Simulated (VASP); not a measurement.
A run of VASP 6.6.1 is set up as follows.

File INCAR:

```
PREC = Accurate ; ENCUT = 520
EDIFF = 1E-6 ; ISMEAR = 0
SIGMA = 0.1 ; LREAL = False
LASPH = True ; NELM = 100
ALGO = Normal ; ISIF = 2
LWAVE = False ; LCHARG = False
GGA = PS ; NBANDS = 28
```

KPOINTS

```
regular mesh
0
Gamma
  10 10 10
```

File POSCAR:

```
ScPt3
1.0
    4.0048484400      0.0000000000      0.0000000000
    0.0000000000      4.0048484400      0.0000000000
    0.0000000000      0.0000000000      4.0048484400
Sc Pt
1 3
Direct
    0.0000000000      0.0000000000      0.0000000000
    0.0000000000      0.5000000000      0.5000000000
    0.5000000000      0.0000000000      0.5000000000
    0.5000000000      0.5000000000      0.0000000000
```

Potentials or basis: VASP PAW PBE potentials, release 64 (Sc_sv, Pt).

Command:

```bash
$ cat potpaw_PBE.64/Sc_sv/POTCAR potpaw_PBE.64/Pt/POTCAR > POTCAR
$ mpirun -np 1 vasp_std > vasp.out
```

Question: Estimate the pressure.

Answer: -8.3 GPa.

Question: Predict the band gap on the k mesh.

Answer: None (metal or under the smearing width).

Caveat: the PAW data sets were made with another functional, which shifts forces and pressure a little. The run has no spin-orbit coupling, so splittings on Pt are missing.

The PBEsol single point behind this (4 atoms in its input) took 67 s on one MPI rank of AMD EPYC 7R13 (Zen 3). The host was shared with other jobs.
